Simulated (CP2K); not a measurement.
# TaRu (Pm-3m) in CP2K: reference runs, part 2 of 2

CP2K 2026.2. The steps go on from the part before.

### Step 3. Single point, PBE (atoms moved at random, drawn with an rms of 0.05 Å)

File taru_scf.inp:

```
&GLOBAL
  PROJECT taru_scf
  RUN_TYPE ENERGY_FORCE
  PRINT_LEVEL LOW
&END GLOBAL
&FORCE_EVAL
  METHOD QS
  STRESS_TENSOR ANALYTICAL
  &DFT
    BASIS_SET_FILE_NAME BASIS_MOLOPT_UZH
    POTENTIAL_FILE_NAME POTENTIAL_UZH
    &MGRID
      CUTOFF 450
      REL_CUTOFF 60
      NGRIDS 4
    &END MGRID
    &QS
      METHOD GPW
      EPS_DEFAULT 1.0E-10
    &END QS
    &KPOINTS
      SCHEME MONKHORST-PACK 8 8 8
      GAMMA_CENTERED T
      SYMMETRY T
      SYMMETRY_BACKEND SPGLIB
    &END KPOINTS
    &SCF
      SCF_GUESS ATOMIC
      EPS_SCF 1.0E-6
      MAX_SCF 100
      ADDED_MOS 16
      CHOLESKY OFF
      EPS_EIGVAL 1.0E-7
      &DIAGONALIZATION ON
        ALGORITHM STANDARD
      &END DIAGONALIZATION
      &MIXING ON
        METHOD BROYDEN_MIXING
        ALPHA 0.4
        BETA 1.5
        NBUFFER 8
      &END MIXING
      &SMEAR ON
        METHOD FERMI_DIRAC
        ELECTRONIC_TEMPERATURE 580.23
      &END SMEAR
    &END SCF
    &XC
      &XC_FUNCTIONAL PBE
      &END XC_FUNCTIONAL
    &END XC
    &PRINT
      &KPOINTS ON
      &END KPOINTS
      &MULLIKEN ON
      &END MULLIKEN
      &MO ON
        ENERGIES T
        OCCUPATION_NUMBERS T
        &EACH
          QS_SCF 0
        &END EACH
        ADD_LAST NUMERIC
      &END MO
      &LOWDIN ON
      &END LOWDIN
      &HIRSHFELD ON
        SHAPE_FUNCTION DENSITY
      &END HIRSHFELD
    &END PRINT
  &END DFT
  &SUBSYS
    &CELL
      A 3.1870000000 0.0000000000 0.0000000000
      B 0.0000000000 3.1870000000 0.0000000000
      C 0.0000000000 0.0000000000 3.1870000000
      PERIODIC XYZ
    &END CELL
    &COORD
      SCALED
      Ta  0.4842480000 0.4995210000 0.5069700000
      Ru  -0.0023460000 -0.0166010000 0.0061690000
    &END COORD
    &KIND Ta
      BASIS_SET TZVP-MOLOPT-PBE-GTH-q13
      POTENTIAL GTH-PBE-q13
    &END KIND
    &KIND Ru
      BASIS_SET TZVP-MOLOPT-PBE-GTH-q16
      POTENTIAL GTH-PBE-q16
    &END KIND
    &PRINT
      &ATOMIC_COORDINATES ON
      &END ATOMIC_COORDINATES
      &CELL ON
      &END CELL
      &SYMMETRY ON
      &END SYMMETRY
    &END PRINT
  &END SUBSYS
  &PRINT
    &FORCES ON
    &END FORCES
    &STRESS_TENSOR ON
    &END STRESS_TENSOR
  &END PRINT
&END FORCE_EVAL
```

Potentials or basis: POTENTIAL_UZH Ta GTH-PBE-q13, Ru GTH-PBE-q16; TZVP-MOLOPT-PBE-GTH basis.

Command:

```
$ OMP_NUM_THREADS=1 cp2k.psmp -i taru_scf.inp -o taru_scf.out
```

taru_scf.out:

```text

 CP2K| version string:                                       CP2K version 2026.2
 CP2K| Input file name                                              taru_scf.inp

 GLOBAL| Force Environment number                                              1
 GLOBAL| Basis set file name                                    BASIS_MOLOPT_UZH
 GLOBAL| Potential file name                                       POTENTIAL_UZH
 GLOBAL| MM Potential file name                                     MM_POTENTIAL
 GLOBAL| Coordinate file name                                      __STD_INPUT__
 GLOBAL| Method name                                                        CP2K
 GLOBAL| Project name                                                   taru_scf
 GLOBAL| Run type                                                   ENERGY_FORCE
 GLOBAL| FFT library                                                       FFTW3
[... 8 lines left out ...]
 GLOBAL| CPU model name                                                  UNKNOWN

 CELL| Volume [angstrom^3]:                                            32.370260
 CELL| Vector a [angstrom]:       3.187     0.000     0.000   |a| =     3.187000
 CELL| Vector b [angstrom]:       0.000     3.187     0.000   |b| =     3.187000
 CELL| Vector c [angstrom]:       0.000     0.000     3.187   |c| =     3.187000
 CELL| Angle (b,c), alpha [degree]:                                    90.000000
 CELL| Angle (a,c), beta  [degree]:                                    90.000000
 CELL| Angle (a,b), gamma [degree]:                                    90.000000
 CELL| Numerically orthorhombic:                                             YES
 CELL| Periodicity                                                           XYZ

 CELL_REF| Volume [angstrom^3]:                                        32.370260
 CELL_REF| Vector a [angstrom     3.187     0.000     0.000   |a| =     3.187000
 CELL_REF| Vector b [angstrom     0.000     3.187     0.000   |b| =     3.187000
 CELL_REF| Vector c [angstrom     0.000     0.000     3.187   |c| =     3.187000
 CELL_REF| Angle (b,c), alpha [degree]:                                90.000000
 CELL_REF| Angle (a,c), beta  [degree]:                                90.000000
 CELL_REF| Angle (a,b), gamma [degree]:                                90.000000
 CELL_REF| Numerically orthorhombic:                                         YES
 CELL_REF| Periodicity                                                       XYZ

[... 9 lines left out ...]

  Total number of            - Atomic kinds:                                   2
                             - Atoms:                                          2
                             - Shell sets:                                     2
                             - Shells:                                        22
                             - Primitive Cartesian functions:                 13
                             - Cartesian basis functions:                     82
                             - Spherical basis functions:                     70

  Maximum angular momentum of- Orbital basis functions:                        3
                             - Local part of the GTH pseudopotential:          2
                             - Non-local part of the GTH pseudopotential:      4

 MODULE QUICKSTEP: ATOMIC COORDINATES IN ANGSTROM

   Atom Kind Element         X             Y             Z       Z(eff)     Mass
      1    1 Ta   73      1.543298      1.591973      1.615713  13.0000 180.9479
      2    2 Ru   44     -0.007477     -0.052907      0.019661  16.0000 101.0700

 Crystal Symmetry Information
       International Symbol:                                                  P1
       Point Group Symbol:                                                     1
       Schoenflies Symbol:                                                  C1^1
       Number of Symmetry Operations:                                          1

 SCF PARAMETERS         Density guess:                                    ATOMIC
                        --------------------------------------------------------
                        max_scf:                                             100
[... 86 lines left out ...]
 SCF WAVEFUNCTION OPTIMIZATION

  Step     Update method      Time    Convergence         Total energy    Change
  ------------------------------------------------------------------------------
     1 NoMix/Diag. 0.40E+00    9.4     0.88876270      -153.1924370274 -1.53E+02
     2 Broy./Diag. 0.40E+00    7.2     0.26302984      -154.7618768374 -1.57E+00
     3 Broy./Diag. 0.40E+00    7.3     0.05382211      -152.9713777692  1.79E+00
     4 Broy./Diag. 0.40E+00    7.2     0.04853436      -152.7383048578  2.33E-01
     5 Broy./Diag. 0.40E+00    7.2     0.00958694      -152.4011209128  3.37E-01
     6 Broy./Diag. 0.40E+00    7.2     0.00487015      -152.3834410581  1.77E-02
     7 Broy./Diag. 0.40E+00    7.2     0.00146831      -152.4060119344 -2.26E-02
     8 Broy./Diag. 0.40E+00    7.2     0.00077517      -152.3994450508  6.57E-03
     9 Broy./Diag. 0.40E+00    7.2     0.00010073      -152.4021758564 -2.73E-03
    10 Broy./Diag. 0.40E+00    7.2     0.00004108      -152.4016886822  4.87E-04
    11 Broy./Diag. 0.40E+00    7.2     0.00000672      -152.4017602505 -7.16E-05
    12 Broy./Diag. 0.40E+00    7.2     0.00000321      -152.4017398463  2.04E-05
    13 Broy./Diag. 0.40E+00    7.2     0.00000084      -152.4017457163 -5.87E-06

  *** SCF run converged in    13 steps ***

  Electronic density on regular grids:        -28.9999999999        0.0000000001
  Core density on regular grids:               28.9999999979       -0.0000000021
  Total charge density on r-space grids:       -0.0000000020
  Total charge density g-space grids:          -0.0000000020

  Overlap energy of the core charge distribution:               0.00000000002314
  Self energy of the core charge distribution:               -258.15796482238886
  Core Hamiltonian energy:                                     58.69279705209962
  Hartree energy:                                              63.98604533738349
  Exchange-correlation energy:                                -16.92164670917068
  Electronic entropic energy:                                  -0.00097657438111
  Fermi energy:                                                 0.58738288663180

  Total energy:                                              -152.40174571627878
  Total energy (extrapolated to T->0):                       -152.40125742908822

 MO| EIGENVALUES AND OCCUPATION NUMBERS FOR K POINT 1
 MO|
 MO|  Index      Eigenvalue [a.u.]        Eigenvalue [eV]             Occupation
 MO|      1              -2.098962             -57.115658               2.000000
 MO|      2              -1.929445             -52.502880               2.000000
 MO|      3              -1.001369             -27.248649               2.000000
 MO|      4              -1.001248             -27.245341               2.000000
 MO|      5              -1.001125             -27.241999               2.000000
 MO|      6              -0.713026             -19.402436               2.000000
[... 504 lines left out ...]
 MO|     30               1.568212              42.673206               0.000000
 MO|     31               1.653606              44.996895               0.000000
 MO| Sum:                                                              28.000012
 MO| E(Fermi):            0.587383 a.u.         15.983501 eV

 [... the levels of further k-points ...]

 !-----------------------------------------------------------------------------!
                     Mulliken Population Analysis

 #  Atom  Element  Kind  Atomic population                           Net charge
       1     Ta       1         12.711896                              0.288104
       2     Ru       2         16.288104                             -0.288104
 # Total charge                             29.000000                 -0.000000

 !-----------------------------------------------------------------------------!

 !-----------------------------------------------------------------------------!
                           Hirshfeld Charges

  #Atom  Element  Kind  Ref Charge     Population                    Net charge
      1       Ta     1      13.000         12.990                         0.010
      2       Ru     2      16.000         16.010                        -0.010

  Total Charge                                                            0.000
 !-----------------------------------------------------------------------------!

 LOWDIN POPULATION ANALYSIS

 #  Atom  Element  Kind  Atomic population                           Net charge
       1     Ta       1         12.444236                              0.555764
       2     Ru       2         16.555764                             -0.555764
 # Total charge                             29.000000                 -0.000000

 ENERGY| Total FORCE_EVAL ( QS ) energy [hartree]           -152.401746448978543

 FORCES| Atomic forces [hartree/bohr]
 FORCES|   Atom     x               y               z               |f|
 FORCES|      1  3.32953992E-03 -3.93214900E-03 -2.02022849E-04   5.15639846E-03
 FORCES|      2 -3.32284219E-03  3.92589366E-03  1.99059195E-04   5.14718814E-03
 FORCES| Sum     6.69772580E-06 -6.25534217E-06 -2.96365379E-06
 FORCES| Total atomic force                                       9.63182643E-06

 STRESS| Analytical stress tensor [bar]
 STRESS|                        x                   y                   z
 STRESS|      x       -2.93284364479E+04  -1.25742760618E+03  -4.99326116362E+01
 STRESS|      y       -1.25742760618E+03  -3.06680002460E+04   6.43955706261E+01
 STRESS|      z       -4.99326116362E+01   6.43955706261E+01  -2.64567448686E+04
 STRESS| 1/3 Trace                                            -2.88177271875E+04
 STRESS| Determinant                                          -2.37543359916E+13

 STRESS| Eigenvectors and eigenvalues of the analytical stress tensor [bar]
 STRESS|                        1                   2                   3
 STRESS| Eigenvalues  -3.14230803761E+04  -2.85762533244E+04  -2.64538478620E+04
 STRESS|      x           0.514575482460      0.856999241166     -0.027647305334
 STRESS|      y           0.857424481161     -0.514072038028      0.023520179069
 STRESS|      z          -0.005944069015      0.035808383924      0.999340996699
```

Wall time 1.9 min (1 thread of Arm Neoverse V1, shared host); peak memory 0.45 GiB.

What came out:

```
Free energy            : -4147.0624 eV
Pressure               : -2.9 GPa
Largest force          : 0.265 eV/Å
Band gap on the k mesh : none (metal or under the smearing width)
Mulliken charges       : Ta +0.29; Ru -0.29 e
Hirshfeld charges      : Ta +0.01; Ru -0.01 e
```

Forces in eV/Å, atoms in the order of the input:
```
Ta   0.171 -0.202 -0.010
Ru  -0.171  0.202  0.010
```

Stress tensor (GPa, compression positive):
```
-2.93 -0.13  0.00
-0.13 -3.07  0.01
 0.00  0.01 -2.65
```

Caveat: Mulliken charges move with the basis; the basis of atomic orbitals isn't converged, which shifts pressures, moduli and gaps.
